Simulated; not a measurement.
## NbRu: equation of state with r2SCAN

Crystal: NbRu.

```
CELL_PARAMETERS angstrom
3.00000 0.00000 0.00000
0.00000 3.00000 0.00000
0.00000 0.00000 3.38000
ATOMIC_POSITIONS crystal
Ru 0.50000 0.50000 0.50000
Nb 0.00000 0.00000 0.00000
```

```json
{
 "Program": "unnamed code",
 "Task": "equation of state",
 "Functional": "r2SCAN",
 "Potentials or basis": "built-in PAW",
 "Cutoff": "500 eV",
 "Density cutoff": "2000 eV",
 "k mesh": "9 × 9 × 8",
 "Occupations": "fermi-dirac, width 0.05 eV",
 "Spin": "no spin polarisation"
}
```

```yaml
Equilibrium_volume: 15.78 Å³/atom
Bulk_modulus_at_fixed_shape_and_positions: 247 GPa
Pressure_derivative_of_the_bulk_modulus: 4.1
```

Energy against volume, from the lowest point:
| volume (Å³/atom) | energy (meV/atom) |
| --- | --- |
| 14.297 | 127.20 |
| 14.602 | 77.55 |
| 14.906 | 41.21 |
| 15.210 | 16.91 |
| 15.514 | 3.52 |
| 15.818 | 0.00 |
| 16.123 | 5.43 |

All runs of the series together: 28 s on 2 threads of Intel(R) Xeon(R) Processor @ 2.70GHz, on a shared host.

Caveat: the cell was scaled at fixed shape and fractional positions, which overstates the stiffness of a crystal with free parameters, most of all of layers and chains; the PAW data sets were made with another functional, which shifts forces and pressure a little.
